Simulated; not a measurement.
**Relaxing Ge3Mo5**

The calculation used an electronic-structure code, DFT PBE, scalar-relativistic, plane waves, PAW. Cutoff 420 eV, Γ-centred k mesh, Gaussian smearing, no spin polarisation in the final step.

A relaxed cell is given with its space group left out.

```
CELL_PARAMETERS angstrom
-4.94669 4.94669 2.49610
4.94669 -4.94669 2.49610
4.94669 4.94669 -2.49610
ATOMIC_POSITIONS crystal
Ge 0.75000 0.75000 0.00000
Ge 0.25000 0.25000 0.00000
Ge 0.16809 0.33191 0.50000
Ge 0.66809 0.16809 0.83617
Ge 0.33191 0.83191 0.16383
Ge 0.83191 0.66809 0.50000
Mo 0.76989 0.92294 0.69283
Mo 0.23011 0.07706 0.30717
Mo 0.75000 0.25000 0.50000
Mo 0.25000 0.75000 0.50000
Mo 0.92294 0.23011 0.15305
Mo 0.07706 0.76989 0.84695
Mo 0.73011 0.42294 0.15305
Mo 0.57706 0.73011 0.30717
Mo 0.42294 0.26989 0.69283
Mo 0.26989 0.57706 0.84695
```

Formation energies are uncorrected and refer to the elements' standard structures at the same level.

(1) What space group does it have?

(2) What is its formation energy per atom?

(3) Is it a metal?

Answers

(1) I4/mcm (No. 140). Conventional cell: a = 9.893 Å, c = 4.992 Å. Around Ge on Wyckoff site a (2 atoms of the primitive cell) lie 2 Ge at 2.50 Å and 8 Mo at 2.71 Å; Ge on Wyckoff site h (4 atoms of the primitive cell) is coordinated by 6 Mo at 2.59–2.66 Å and 4 Mo at 2.84 Å; Mo on Wyckoff site k (8 atoms of the primitive cell) has 6 Ge at 2.59–2.84 Å, 1 Mo at 2.70 Å, 4 Mo at 2.92–3.04 Å and 4 Mo at 3.29–3.40 Å; around Mo on Wyckoff site b (2 atoms of the primitive cell) lie 2 Mo at 2.50 Å, 4 Ge at 2.66 Å and 8 Mo at 3.04 Å.

(2) -0.11 eV/atom.

(3) Yes, bands cross the Fermi level on the 8×8×8 mesh.

The final run used a 8×8×8 mesh on its 16-atom cell and 0.10 eV smearing. The k mesh leaves about 4 meV/atom of noise in metals.

Cost: 2 runs of about 5.9 core-minutes in all, on Intel Xeon 6975P-C (Granite Rapids) (shared hosts).